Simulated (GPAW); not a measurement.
Here is a GPAW 26.7.0 calculation.

Contents of run.py:

```python
import numpy as np
from ase.dft.bandgap import bandgap
from ase.io import read, write
from ase.units import GPa
from gpaw import GPAW, PW
from gpaw.spinorbit import soc_eigenstates

atoms = read('POSCAR')

calc = GPAW(mode=PW(800),
            xc='PBE',
            kpts={'size': (7, 7, 6), 'gamma': True},
            occupations={'name': 'fermi-dirac', 'width': 0.05},
            nbands=21,
            convergence={'density': 1e-05, 'energy': 1e-05},
            maxiter=150,
            txt='gpaw.txt')
atoms.calc = calc
energy = atoms.get_potential_energy()
forces = atoms.get_forces()
stress = atoms.get_stress()
calc.write('gs.gpw')
write('result.traj', atoms)
print(f'Energy: {energy:.6f} eV')
print('Forces (eV/A):')
print(forces.round(4))
print('Stress (GPa):', (stress / GPa).round(3))
print('Fermi level:', round(calc.get_fermi_level(), 4), 'eV')
print(f'Gap: {bandgap(calc)[0]:.4f} eV, direct: {bandgap(calc, direct=True)[0]:.4f} eV')

path = atoms.cell.bandpath('GMKGALHA,LM,KH', npoints=80, eps=1e-4)
bs_calc = calc.fixed_density(kpts=path, symmetry='off', nbands=31,
                             convergence={'bands': 'CBM+6.0', 'eigenstates': 1e-6}, txt='bands.txt')
bs = bs_calc.band_structure()
bs.write('bs.json')
print(f'Gap on the path: {bandgap(bs_calc)[0]:.4f} eV')

soc = soc_eigenstates(bs_calc, theta=90, phi=0)
np.savetxt('soc_bands.dat', soc.eigenvalues(), fmt='%.4f')
mesh = soc_eigenstates('gs.gpw', theta=90, phi=0)
np.savetxt('soc_mesh.dat', mesh.eigenvalues(), fmt='%.4f')
print('Fermi level with spin-orbit coupling:', round(mesh.fermi_level, 4), 'eV')
```

Contents of POSCAR:

```
NbB2
1.0
    3.0860000000      0.0000000000      0.0000000000
   -1.5430000000      2.6725543961      0.0000000000
    0.0000000000      0.0000000000      3.3060000000
Nb B
1 2
Direct
    0.0000000000      0.0000000000      0.0000000000
    0.6666666667      0.3333333333      0.5000000000
    0.3333333333      0.6666666667      0.5000000000
```

Potentials or basis: GPAW PAW data sets (gpaw-data 1.2.1), pw.

The run is started by

```console
$ OMP_NUM_THREADS=1 python run.py
```

(1) Estimate the pressure.

(2) What does it give for the band gap along the path?

Results:

(1) 5.3 GPa.

(2) none (metal or under the smearing width).

Caveat: spin-orbit coupling was added after a scalar SCF, so levels and gaps hold it while energy, forces, pressure and moments don't; this program's spin-orbit splittings come out too wide for heavy elements.

Run time: the PBE band structure behind this (3 atoms in its input) took 59 s of wall time on one thread of Arm Neoverse V1. The host was shared, so the time is rough.
